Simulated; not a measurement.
# BaO2: lattice vibrations and screening

Aim: for BaO2, tighten the relaxation for response calculations, get the zone-centre modes and read the electric field gradients at the nuclei.

Program: an electronic-structure code. Level of theory: DFT PBEsol, scalar-relativistic, plane waves, PAW. These are calculated values, not measurements.

**Measured values to compare with.**

From a printed reference work, data compilation, for a bulk crystal of BaO2 at 298.15 K: lattice constant a 3.8154 Å; lattice constant c 6.8513 Å.

The runs below are set against these values where they give the same quantity.

## Step 1: The system as given

It takes space group I4/mmm (No. 139, tetragonal). The conventional cell has a = 3.774 Å, b = 3.774 Å, c = 6.754 Å, α = 90.00°, β = 90.00°, γ = 90.00°. Around Ba (site symmetry 4/mmm) lie 10 O at 2.64 to 2.77 Å. O (site symmetry 4mm) has 1 O at 1.47 Å as nearest neighbours.

Structure file:

```cif
data_structure
_symmetry_space_group_name_H-M 'P 1'
_symmetry_Int_Tables_number 1
_cell_length_a 4.3041
_cell_length_b 4.3041
_cell_length_c 4.3041
_cell_angle_alpha 128.000
_cell_angle_beta 128.000
_cell_angle_gamma 76.625
_cell_volume 48.09
loop_
_atom_site_label
_atom_site_type_symbol
_atom_site_fract_x
_atom_site_fract_y
_atom_site_fract_z
_atom_site_occupancy
Ba1 Ba 0.00000 0.00000 0.00000 1
O1 O 0.39124 0.39124 0.00000 1
O2 O 0.60876 0.60876 0.00000 1
```

This cell was relaxed beforehand with the same method: volume 16.03 Å³/atom, gap on the mesh 2.06 eV.

## Step 2: A stricter relaxation

The response runs start from a cell at rest, found with their own mesh and filling of the bands.

Contents of input.yaml:

```yaml
crystal:
  lattice:
    - [-1.8867686595, 1.8867686595, 3.3771475499]
    - [1.8867686595, -1.8867686595, 3.3771475499]
    - [1.8867686595, 1.8867686595, -3.3771475499]
  atoms:
    - { symbol: Ba, position: [0.0, 0.0, 0.0] }
    - { symbol: O, position: [0.3912390599, 0.3912390599, 0.0] }
    - { symbol: O, position: [0.6087609401, 0.6087609401, 0.0] }
basis:
  ecutwfc: 420
kpoints:
  mp_grid: { grid: [10, 10, 10] }
hamiltonian:
  xc: pbesol
scf:
  occupations: { method: fixed }
output:
  forces: true
  stress: true
  eigenvalues: true
relax:
  adjacent_minimum: "off"
  f_tol: 0.001
  max_steps: 60
  cell: { stress_tol: 0.01 }
```

The run is started by

```sh
> dft run input.yaml --threads 1 --pin off --max-ram 2560MiB --backend cpu --events-out ev --progress --plain --runs-dir out
```

The program printed (excerpt; [...] marks lines left out):

```text
Warning: RAYON_NUM_THREADS=1 ignored (pool sized by the plan → 1); use --threads N
[...]
Pseudopotentials: kind: paw
Pseudopotential: Ba, paw, valence charge 10, recommended cutoff 420 eV (normal), Ba.paw
Pseudopotential: O, paw, valence charge 6, recommended cutoff 420 eV (normal), O.paw
Functional definition: PBEsol
[...]
Crystal: 3 atoms, lattice volume = 48.089 Å³
Basis set: ecut = 420 eV, 919 PW (Γ), exchange–correlation on 60×60×60 points (8 copies of the dense FFT grid, shifted against one another)
Bands: 15, of which v1, the nominal top of the filled ones, is band 11 counted from 1 (10 counted from 0)
Symmetry: 16 space group operations
Space group: I4/mmm (ITA 139), of the structure as read, at distance tolerance 3.6e-5 Å
k-points: 102 of 1000
[...]
SCF iter   1: F=—  HF=-6985.155330 eV  |F-HF|=—  |Δ(HF+E_count)|=         —  Δρ=1.46e-2  dr2=8.30e-2  ethr=1.77e-3  ⟨swp⟩=4.2  Hψ=8167  notcnv=0  defer=153
[...]
relax step   1: F+E_penalty+E_count = -6985.13326325 eV  Δ(F+E_penalty+E_count) = +0.000e0 eV  max|allowed force component| = 2.582e-4 eV/Å  Δτ_max = 0.0000 Å  P = -0.003 GPa  Ω = 48.089 Å³  (6 SCF iters, dr2 threshold 1.00e-7 eV, accepted)
[...]
relax step   2: F+E_penalty+E_count = -6985.13326326 eV  Δ(F+E_penalty+E_count) = -9.894e-9 eV  max|allowed force component| = 3.695e-4 eV/Å  Δτ_max = 0.0000 Å  P = -0.003 GPa  Ω = 48.089 Å³  stress off target by 7.06e-3 GPa  SCF on the basis re-selected at this cell (its energy is not [...]
SCF converged after 6 iterations
Free energy (F): -6985.133263 eV
[...]
E sigma→0 (E₀):  -6985.133263 eV
Fermi energy:    8.893836 eV
[...]
--- Forces (eV/Å), atoms counted from 1 ---
  atom   1  Ba    -0.00000000     0.00000000     0.00000000
  atom   2  O      0.00000000     0.00000000     0.00036948
  atom   3  O      0.00000000     0.00000000    -0.00036948
[...]
--- Stress (GPa, compression-positive) ---
       -0.000968       0.000000       0.000000
        0.000000      -0.000968       0.000000
        0.000000       0.000000      -0.007063
  P = ⅓ Tr σ = -0.0030 GPa (-0.030 kbar)
--- Band table (eV; the first three rows and the last of 102) ---
  k-point 0: bands = ["-17.2526", "-11.9043", "-5.3765", "-1.9084", "-1.9084", "-1.9002", "2.4168", "5.2718", "5.2718", "7.6870", "7.6870", "12.1553", "13.5793", "14.1612", "16.1860"]
[...]
--- Relaxed structure (1 steps of the walk, 1 accepted, 1 SCFs on fresh bases) ---
  F+E_penalty+E_count = -6985.13326326 eV   max|allowed force component| = 3.695e-4 eV/Å   (the final SCF, on the basis selected at the relaxed cell)
  cell:  # Å, volume = 48.0892 Å³
    - [-1.8867686595, 1.8867686595, 3.3771475499]
    - [1.8867686595, -1.8867686595, 3.3771475499]
    - [1.8867686595, 1.8867686595, -3.3771475499]
  atoms:
    - { symbol: Ba, position: [0.0, 0.0, 0.0] }
    - { symbol: O, position: [0.39123905989999996, 0.39123905989999996, 0.0] }
    - { symbol: O, position: [0.6087609400999999, 0.6087609400999999, 0.0] }
```

It took 12 s on 1 thread of an Arm CPU, shared host; peak memory 0.36 GiB.

The steps of the relaxation:

| step | energy from step 1 (eV/cell) | largest force component (eV/Å) | pressure (GPa) | volume (Å³) |
| --- | --- | --- | --- | --- |
| 1 | 0.0000 | 0.0003 | 0.00 | 48.09 |
| 2 | 0.0000 | 0.0004 | 0.00 | 48.09 |

Step 1 is the start. Step 2 repeats the geometry before it on a plane-wave basis chosen anew for that cell, so its energy need not be comparable with the rows above.

Lengths and angles in the start's conventional setting:

|  | before | after | change |
| --- | --- | --- | --- |
| a (Å) | 3.774 | 3.774 | 0.0 % |
| b (Å) | 3.774 | 3.774 | 0.0 % |
| c (Å) | 6.754 | 6.754 | 0.0 % |
| volume (Å³/atom) | 16.03 | 16.03 | 0.0 % |
| shortest distance (Å) | 1.469 | 1.469 | 0.0 % |
| space group (0.01 Å) | I4/mmm | I4/mmm | same |

The run keeps the 16 symmetry operations of the start, so it could not have lowered the symmetry.

## Step 3: Zone-centre modes

Changes to input.yaml since step 2:

```diff
@@ -18,9 +18,8 @@
 output:
-  forces: true
-  stress: true
   eigenvalues: true
-relax:
-  adjacent_minimum: "off"
-  f_tol: 0.001
-  max_steps: 60
-  cell: { stress_tol: 0.01 }
+phonons:
+  method: dfpt
+  dielectric: true
+  rigid_motions: translations
+  raman: true
+  eigenvectors: true
```

The run is started by

```sh
> dft run input.yaml --threads 1 --pin off --max-ram 2560MiB --backend cpu --events-out ev --progress --plain --runs-dir out
```

The program printed:

```text
Warning: RAYON_NUM_THREADS=1 ignored (pool sized by the plan → 1); use --threads N
Engine: dft, aarch64-unknown-linux-gnu
[... 4 set-up lines as earlier in the session ...]
  exchange = pbesol_x
  correlation = pbesol_c
Crystal: 3 atoms, lattice volume = 48.089 Å³
Basis set: ecut = 420 eV, 919 PW (Γ), exchange–correlation on 60×60×60 points (8 copies of the dense FFT grid, shifted against one another)
Bands: 15, of which v1, the nominal top of the filled ones, is band 11 counted from 1 (10 counted from 0)
[... 1 set-up line as earlier in the session ...]
k-points: 282 of 1000 (irreducible under 2 space group operations, time reversal used)
Non-local potential: Ba, projectors of the file, l = 0: 3, l = 1: 2, l = 2: 2, l = 3: 2
Non-local potential: O, projectors of the file, l = 0: 2, l = 1: 2, l = 2: 1
PAW form: soft (Blöchl's): semilocal exchange-correlation on the pseudo side does not see the compensation charge
PAW frozen core: Ba, regenerated for the run's functional, and the local potential with it (the file was generated under x = pbe(κ = 0.804, μ = 0.2195149727645171), c = pbe(β = 0.06672455060314922))
PAW frozen core: O, regenerated for the run's functional, and the local potential with it (the file was generated under x = pbe(κ = 0.804, μ = 0.2195149727645171), c = pbe(β = 0.06672455060314922))
PAW one-centre angular grid: Ba, 194 points (default); XC on 64 Gauss nodes
PAW one-centre angular grid: O, 110 points (default); XC on 64 Gauss nodes
Initial density: superposition of atomic densities (neutral atoms: chi_scale 0, normalization atom), corrected by the library's trained network
Initial wavefunctions: pseudopotential atomic-orbital guess
Functional: x = pbesol(κ = 0.804, μ = 0.12345679012345678), c = pbesol(β = 0.046)
SCF iter   1: F=—  HF=-6985.155327 eV  |F-HF|=—  |Δ(HF+E_count)|=         —  Δρ=1.46e-2  dr2=8.30e-2  ethr=1.77e-3  ⟨swp⟩=4.2  Hψ=22560  notcnv=0  defer=421
preconditioner: auto → none  [insulator: Δε(μ)=1.803 eV  Ē_g=13.951 eV  n_scr=14 (ndim 8)  ℏωp=23.9 eV  f_vac=0.007  ε∞_Penn≈3.9]
SCF iter   2: F=—  HF=-6985.139483 eV  |F-HF|=—  |Δ(HF+E_count)|=   1.58e-2  Δρ=7.39e-3  dr2=2.37e-2  ethr=3.77e-4  ⟨swp⟩=3.0  Hψ=10097  notcnv=0  defer=550
SCF iter   3: F=—  HF=-6985.132983 eV  |F-HF|=—  |Δ(HF+E_count)|=   6.50e-3  Δρ=1.42e-3  dr2=5.80e-4  ethr=1.08e-4  ⟨swp⟩=3.0  Hψ=6664  notcnv=0  defer=563
SCF iter   4: F=—  HF=-6985.133247 eV  |F-HF|=—  |Δ(HF+E_count)|=   2.64e-4  Δρ=3.05e-4  dr2=1.89e-5  ethr=2.63e-6  ⟨swp⟩=3.0  Hψ=7865  notcnv=0  defer=564
SCF iter   5: F=—  HF=-6985.133262 eV  |F-HF|=—  |Δ(HF+E_count)|=   1.54e-5  Δρ=3.85e-5  dr2=6.55e-7  ethr=8.57e-8  ⟨swp⟩=2.0  Hψ=5766  notcnv=0  defer=491
SCF iter   6: F=—  HF=-6985.133263 eV  |F-HF|=—  |Δ(HF+E_count)|=   1.04e-6  Δρ=6.83e-6  dr2=2.07e-8  ethr=2.98e-9  ⟨swp⟩=2.0  Hψ=5693  notcnv=0  defer=332
SCF iter   7: F=—  HF=-6985.133263 eV  |F-HF|=—  |Δ(HF+E_count)|=   1.19e-8  Δρ=1.80e-6  dr2=1.00e-9  ethr=9.42e-11  ⟨swp⟩=2.0  Hψ=6916  notcnv=0  defer=333
SCF iter   8: F=-6985.133263 eV  HF=-6985.133263 eV  |F-HF|=1.46e-11  |Δ(HF+E_count)|=  3.42e-10  Δρ=1.69e-7  dr2=1.05e-11  ethr=1.00e-12  ⟨swp⟩=9.4  Hψ=32161  notcnv=0
SCF 1 converged in 8 iterations: F = -6985.133263 eV  dr2 = 1.05e-11
NSCF: frozen V_eff on 3 k-points
DFPT response loops at Γ: preconditioner auto → none (the input reference at scf.mixing.eps_inf says where Resta's filter doesn't serve); β = 0.50; Broyden in place of MSR1
── the response to a field inside a basis, on 10×10×10 k-points: an SCF that follows is theirs, and a resumed run solves both again ──
Bands: 12, of which v1, the nominal top of the filled ones, is band 11 counted from 1 (10 counted from 0)
k-points: 99 of 1000
Initial density: handed on by an earlier stage of this run
Initial wavefunctions: pseudopotential atomic-orbital guess (no wavefunctions were taken with the density)
Eigensolver: Dense (99 Hₖ)
SCF iter   1: F=—  HF=-6985.137545 eV  |F-HF|=—  |Δ(HF+E_count)|=         —  Δρ=5.80e-4  dr2=2.60e-5  ethr=1.00e-1
preconditioner: auto → none  [insulator: Δε(μ)=2.103 eV  Ē_g=12.316 eV  n_scr=14 (ndim 8)  ℏωp=23.9 eV  f_vac=0.000  ε∞_Penn≈4.8]
SCF iter   2: F=—  HF=-6985.137553 eV  |F-HF|=—  |Δ(HF+E_count)|=   8.56e-6  Δρ=2.66e-4  dr2=1.04e-5  ethr=1.18e-7
SCF iter   3: F=—  HF=-6985.137557 eV  |F-HF|=—  |Δ(HF+E_count)|=   3.29e-6  Δρ=1.35e-4  dr2=2.95e-6  ethr=4.73e-8
SCF iter   4: F=—  HF=-6985.137557 eV  |F-HF|=—  |Δ(HF+E_count)|=   2.23e-7  Δρ=1.23e-5  dr2=2.12e-8  ethr=1.34e-8
SCF iter   5: F=—  HF=-6985.137557 eV  |F-HF|=—  |Δ(HF+E_count)|=   1.45e-8  Δρ=2.00e-6  dr2=6.49e-10  ethr=9.62e-11
SCF iter   6: F=-6985.137557 eV  HF=-6985.137557 eV  |F-HF|=7.28e-12  |Δ(HF+E_count)|=  3.76e-10  Δρ=1.75e-7  dr2=1.04e-11  ethr=2.95e-12
SCF 1 converged in 6 iterations: F = -6985.137557 eV  dr2 = 1.04e-11
DFPT response loops at Γ: mixed as the last ones told, above
DFPT response loops at Γ: mixed as the last ones told, above
DFPT response loops at Γ: mixed as the last ones told, above
SCF converged after 8 iterations
Free energy (F): -6985.133263 eV
Harris-Foulkes:  -6985.133263 eV  (|F-HF|=1.46e-11)
Internal energy: -6985.133263 eV  (E = F + TS)
E sigma→0 (E₀):  -6985.133263 eV
Fermi energy:    8.893838 eV
--- Per-component energies (eV) ---
  E_band       = -24.348111
  E_kinetic    = 518.071687
  E_local      = -943.926400  (includes V_loc(G=0)·N_el)
  E_nonlocal   = 155.348374
  E_hartree    = 338.548664
  E_xc         = -313.779515
  E_vxc        = -324.152894  (∫ρ·V_xc dr)
  E_paw        = -5443.874304  (= ΣΔE_a)
  E_vpaw       = -106.791073  (= ΣTr[D̂ρ^β])
  E_aug_tail   = 0.004798  (compensation charges beyond the density's cutoff)
  E_ewald      = -1295.748576
  E_core_change = 0.222009  (= ΣΔE_core)
  E_smearing   = -0.000000  (= −TS)
  E_closure    = 0.000000  (closes the sum)
  Σ components = -6985.133263   (vs F -6985.133263, Δ=0.00e0)
--- Band table (eV; the first three rows and the last of 282) ---
  k-point 0: bands = ["-17.2526", "-11.9043", "-5.3765", "-1.9084", "-1.9084", "-1.9002", "2.4168", "5.2718", "5.2718", "7.6870", "7.6870", "12.1553", "13.5793", "14.1612", "16.1860"]
  k-point 1: bands = ["-17.2041", "-11.9728", "-5.4100", "-2.0161", "-1.8986", "-1.8150", "2.4677", "4.8034", "5.2963", "7.5551", "7.8981", "12.6061", "14.1225", "14.1282", "15.8839"]
  k-point 2: bands = ["-17.0807", "-12.1143", "-5.5086", "-2.2846", "-1.8567", "-1.8265", "2.6115", "4.2192", "5.3829", "7.2342", "8.3631", "13.8413", "14.0423", "14.9878", "15.5623"]
  k-point 281: bands = ["-17.0324", "-12.0542", "-6.6343", "-2.2050", "-2.2050", "-1.1088", "3.4328", "5.3258", "5.3258", "8.8938", "8.8938", "10.9581", "13.3285", "14.9018", "16.9756"]
--- Phonons (Γ-DFPT): 4 representative perturbations + reference, on 282 of 1000 k-points (Σ response iterations 14) ---
  k mesh reduced under 2 symmetry operations, with k and −k counted as one. Each operation leaves every solved perturbation unchanged. A smaller set is not considered because the run solves the response to a homogeneous field
  ASR residual: 5.369e-5 → 0.000e0 eV/Å²; symmetrization residual: 8.775e-7 eV/Å²
  ASR residual per site (eV/Å²): 5.37e-5 5.32e-6 5.32e-6
  Γ frequencies (cm⁻¹): 0.00 0.00 0.00 161.22 161.22 164.21 164.21 170.98 916.31
  ε∞ (high-frequency dielectric tensor):
        3.587260     0.000000     0.000000
        0.000000     3.587260     0.000000
        0.000000     0.000000     3.847625
  ε⁰ (static dielectric tensor: ions relaxed, cell fixed):
       16.783725    -0.000000     0.000000
       -0.000000    16.783725     0.000000
        0.000000     0.000000    14.867593
  ε⁰ − ε∞ (ionic part):
       13.196465    -0.000000     0.000000
       -0.000000    13.196465     0.000000
        0.000000     0.000000    11.019967
  softest optical mode at Γ: 161.22 cm⁻¹; the repairs (sum rule, projections) moved no ω² at Γ by more than (0.49 cm⁻¹)²
  Born effective charges Z* (e; rows j = field, columns β = displacement):
    site 0:
         2.94945    0.00000    0.00000
         0.00000    2.94945    0.00000
         0.00000    0.00000    2.85835
    site 1:
        -1.47472    0.00000    0.00000
         0.00000   -1.47472    0.00000
         0.00000    0.00000   -1.42918
    site 2:
        -1.47472    0.00000    0.00000
        -0.00000   -1.47472   -0.00000
         0.00000    0.00000   -1.42918
  Z* charge neutrality: 5.921e-5 e pre-enforcement
  k-mesh period / interband length: 43.0 Å / 1.29 Å = 33.40 at k = (0.0000, -0.5000, 0.0000), direct gap 3.599 eV — 14 or more, which is no proof of convergence
  Raman tensors (in the event stream and the table raman_tensors.tsv): an entry may err by 1.8e-2 Å², one of the second-order susceptibility by 4.3e-20 pm/V (basis, points and sum rule); their sum over the sites missed zero by 8.882e-16 Å² ahead of its enforcement
  optical modes at Γ without the LO–TO term, one row a degenerate level:
      ω (cm⁻¹)  modes    IR ((D/Å)²/amu)  static Raman (Å⁴/amu)  depolarisation
        161.22      2            15.4673                 0.0000               —
        164.21      2             0.0000                 0.1528           0.750
        170.98      1             7.2633                 0.0000               —
        916.31      1             0.0000               121.9421           0.735
  optical modes at Γ + LO–TO along q̂ = [1.0000, 0.0000, 0.0000]:
      ω (cm⁻¹)  modes    IR ((D/Å)²/amu)  static Raman (Å⁴/amu)  depolarisation
        161.22      1             7.7337                 0.0000               —
        164.21      2             0.0000                 0.1528           0.750
        170.98      1             7.2633                 0.0000               —
        348.72      1             7.7337                 0.0000               —
        916.31      1             0.0000               121.9421           0.735
  optical modes at Γ + LO–TO along q̂ = [0.0000, 1.0000, 0.0000]:
      ω (cm⁻¹)  modes    IR ((D/Å)²/amu)  static Raman (Å⁴/amu)  depolarisation
        161.22      1             7.7337                 0.0000               —
        164.21      2             0.0000                 0.1528           0.750
        170.98      1             7.2633                 0.0000               —
        348.72      1             7.7337                 0.0000               —
        916.31      1             0.0000               121.9421           0.735
  optical modes at Γ + LO–TO along q̂ = [0.0000, 0.0000, 1.0000]:
      ω (cm⁻¹)  modes    IR ((D/Å)²/amu)  static Raman (Å⁴/amu)  depolarisation
        161.22      2            15.4673                 0.0000               —
        164.21      2             0.0000                 0.1528           0.750
        336.09      1             7.2633                 0.0000               —
        916.31      1             0.0000               121.9421           0.735
```

Run time: 13 min. Hardware: 1 thread of an Arm CPU, shared host; peak memory 1.4 GiB.

Optical levels at the zone centre, without the three acoustic modes and without the macroscopic field of LO modes (i: imaginary):

```csv
cm⁻¹,THz,modes,IR intensity ((D/Å)²/amu),Raman activity (Å⁴/amu)
161,4.83,2,15.47,0.0
164,4.92,2,0.00,0.2
171,5.13,1,7.26,0.0
916,27.47,1,0.00,121.9
```

Displacements in the lowest optical mode (161 cm⁻¹), eigenvector over the root of the mass, scaled so that the longest move is 1. It is one member of a degenerate level, so its direction within the level is arbitrary.

```csv
atom,x,y,z
Ba1,0.00,0.23,0.00
O2,0.00,-1.00,0.00
O3,0.00,-1.00,0.00
```

Displacements in the highest mode (916 cm⁻¹), eigenvector over the root of the mass, scaled so that the longest move is 1.

```csv
atom,x,y,z
Ba1,0.00,0.00,0.00
O2,0.00,0.00,1.00
O3,0.00,0.00,-1.00
```

Diagonal Born charges in e, distinct sites:

```csv
atom,Z*xx,Z*yy,Z*zz,mean
Ba1,2.95,2.95,2.86,2.92
O2,-1.47,-1.47,-1.43,-1.46
```

Each polar mode adds Δε = (4.92064×10⁷/V)·S/ν² along x (S its oscillator strength in e²/amu, ν in cm⁻¹, V = 48.09 Å³):

```csv
ν (cm⁻¹),S_xx,Δε
161.2,0.3352,13.20
```

The sum is 13.20; with ε∞,xx = 3.59 that makes 16.78, and the run's static tensor has 16.78.

For a wave vector along x the longitudinal modes lie at 349 cm⁻¹. The Lyddane–Sachs–Teller product Π(ν_LO/ν_TO)² = 4.68 matches ε0/ε∞ = 4.68.

## Step 4: Field gradients

Changes to input.yaml since step 3:

```diff
@@ -18,8 +18,11 @@
 output:
+  forces: true
+  stress: true
   eigenvalues: true
-phonons:
-  method: dfpt
-  dielectric: true
-  rigid_motions: translations
-  raman: true
-  eigenvectors: true
+  efg: {}
+checkpoint:
+  read: start.run
+  write: ck
+  compress: false
+  write_wavefunctions: false
+  write_every: 100000
```

The run is started by

```sh
> dft run input.yaml --threads 1 --pin off --max-ram 2560MiB --backend cpu --events-out ev --progress --plain --runs-dir out
```

The program printed (excerpt; [...] marks lines left out):

```text
Warning: RAYON_NUM_THREADS=1 ignored (pool sized by the plan → 1); use --threads N
Ba: output.efg is read without spin–orbit coupling, which moves field gradients at and beside such atoms by some per cent and up to a factor of two; PAW files take it under magnetization.noncollinear and magnetization.spin_orbit
[...]
[... 4 set-up lines as earlier in the session ...]
[...]
Crystal: 3 atoms, lattice volume = 48.089 Å³
Basis set: ecut = 420 eV, 919 PW (Γ), exchange–correlation on 60×60×60 points (8 copies of the dense FFT grid, shifted against one another)
Bands: 15, of which v1, the nominal top of the filled ones, is band 11 counted from 1 (10 counted from 0)
[... 1 set-up line as earlier in the session ...]
[...]
  atom   3  O      0.00000000    -0.00000000    -0.00035036
[...]
--- Stress (GPa, compression-positive) ---
       -0.000961      -0.000000       0.000000
       -0.000000      -0.000961       0.000000
        0.000000       0.000000      -0.006964
  P = ⅓ Tr σ = -0.0030 GPa (-0.030 kbar)
--- PAW observables at the nuclei: V_zz in 10²¹ V/m², potentials from the cell's mean, atoms counted from 1 ---
  atom   1  Ba V_zz =    -2.153541   η = 0.0000   by run symmetry: allowed
            electrostatic potential = -9625.717736 V   contact ρ = none
  atom   2  O  V_zz =   +27.893033   η = 0.0000   by run symmetry: allowed
            electrostatic potential = -624.763525 V   contact ρ = none
  atom   3  O  V_zz =   +27.893033   η = 0.0000   by run symmetry: allowed
            electrostatic potential = -624.763525 V   contact ρ = none
--- Band table (eV; the first three rows and the last of 102) ---
  k-point 0: bands = ["-17.2526", "-11.9043", "-5.3765", "-1.9084", "-1.9084", "-1.9002", "2.4168", "5.2718", "5.2718", "7.6870", "7.6870", "12.1553", "13.5793", "14.1612", "16.1860"]
[...]
```

Wall time 5.6 s (1 thread of an Arm CPU, shared host); peak memory 0.4 GiB.

Field gradients at the distinct sites:

```csv
atom,V_zz (10²¹ V/m²),η
Ba1,-2.15,0.00
O2,27.89,0.00
```

## Step 5: Results

| quantity | value |
| --- | --- |
| optical modes at Γ (without the LO field) | 161 to 916 cm⁻¹ |
| ε∞, principal values | 3.59, 3.59, 3.85 |
| ε0 with the ions free | 14.9, 16.8, 16.8 |
| mean Born charges | Ba +2.92, O -1.46 e |
| LO modes for q along x | 349 cm⁻¹ |
| largest V_zz, in size | 27.89 ×10²¹ V/m² at O |

In words: No zone-centre mode is imaginary. That tests stability at Γ alone. Of the static screening, 77 % comes from the ions' motion. O2 feels the strongest gradient, 27.89 ×10²¹ V/m². η is zero at all sites: each lies on an axis of threefold or higher symmetry, or has no gradient. Spin-orbit coupling is left out, which matters for gradients at heavy nuclei. Measured lattice constant a of BaO2: 3.8154 Å (298.15 K; a printed reference work, data compilation). This calculation gives 3.774 Å (-1.1 %). That is the cell relaxed with PBEsol. Against the measured lattice constant c of BaO2, 6.8513 Å (298.15 K; a printed reference work, data compilation), the calculated 6.754 Å is off by -1.4 %. The calculation is for a static lattice.

Hardware used for the timed runs behind this: one thread of Arm Neoverse V1 (where recorded). Some machines were shared, and the program was a development build.
